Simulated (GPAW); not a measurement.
**SnTe: relaxation of cell and atoms with PBEsol+D4**

SnTe:

```
CELL_PARAMETERS angstrom
0.00000 3.15085 3.15085
3.15085 0.00000 3.15085
3.15085 3.15085 0.00000
ATOMIC_POSITIONS crystal
Te 0.50000 0.50000 0.50000
Sn 0.00000 0.00000 0.00000
```

```yaml
Program: GPAW 26.7.0
Task: relaxation of cell and atoms
Functional: PBEsol
Dispersion: D4
Potentials_or_basis: PAW data sets generated in the run's folder for this functional
Cutoff: 600 eV
Basis: pw
k_mesh: 7 × 7 × 7
Occupations: fermi-dirac, width 0.05 eV
Spin: no spin polarisation
Maxiter: 150
Optimizer: BFGS
Fmax: 0.02 eV/Å
Max_steps: 60
Convergence: density=1e-05 forces=0.0001
```

```json
{
 "Relaxed volume": "29.98 Å³/atom",
 "Relaxed cell": "a = 4.394 Å, b = 4.394 Å, c = 4.394 Å, α = 60.00°, β = 60.00°, γ = 60.00°",
 "Space group after relaxing (to 0.05 Å)": "Fm-3m (No. 225)",
 "Energy gained by relaxing": "7.4 meV/atom",
 "Ionic steps": "3",
 "Pressure after relaxing": "0.1 GPa",
 "Dispersion energy per atom": "-0.263 eV"
}
```

Step by step:
| step | energy change (eV) | largest force (eV/Å) | pressure (GPa) | volume (Å³) |
| --- | --- | --- | --- | --- |
| 1 | 0.0000 | 0.0000 | -1.87 | 62.56 |
| 2 | -0.0051 | 0.0000 | -1.53 | 62.08 |
| 3 | -0.0148 | 0.0000 | 0.09 | 59.97 |

Final structure:
```yaml
crystal:
  lattice:
    - [0.00000, 3.10671, 3.10671]
    - [3.10671, 0.00000, 3.10671]
    - [3.10671, 3.10671, 0.00000]
  atoms:
    - { symbol: Te, position: [0.50000, 0.50000, 0.50000] }
    - { symbol: Sn, position: [0.00000, 0.00000, 0.00000] }
```

Levels at points of the mesh, in eV from the Fermi level:
| k point | band 6 | band 7 | band 8 | band 9 | band 10 | band 11 | band 12 | band 13 | band 14 | band 15 |
| --- | --- | --- | --- | --- | --- | --- | --- | --- | --- | --- |
| (0.00, 0.00, 0.00) | -13.18 | -4.57 | -2.31 | -2.31 | -2.31 | 3.37 | 3.37 | 3.37 | 4.62 | 4.62 |

It took 69 s on 1 thread of Arm Neoverse V2, on a shared host, peak memory 0.23 GiB.

Caveat: this odd mesh misses L, where the gap lies, so gap, dielectric constants and Born charges aren't listed; the real-space grid changes only in steps as the cell moves. The run has no spin-orbit coupling, so splittings on Te are missing.
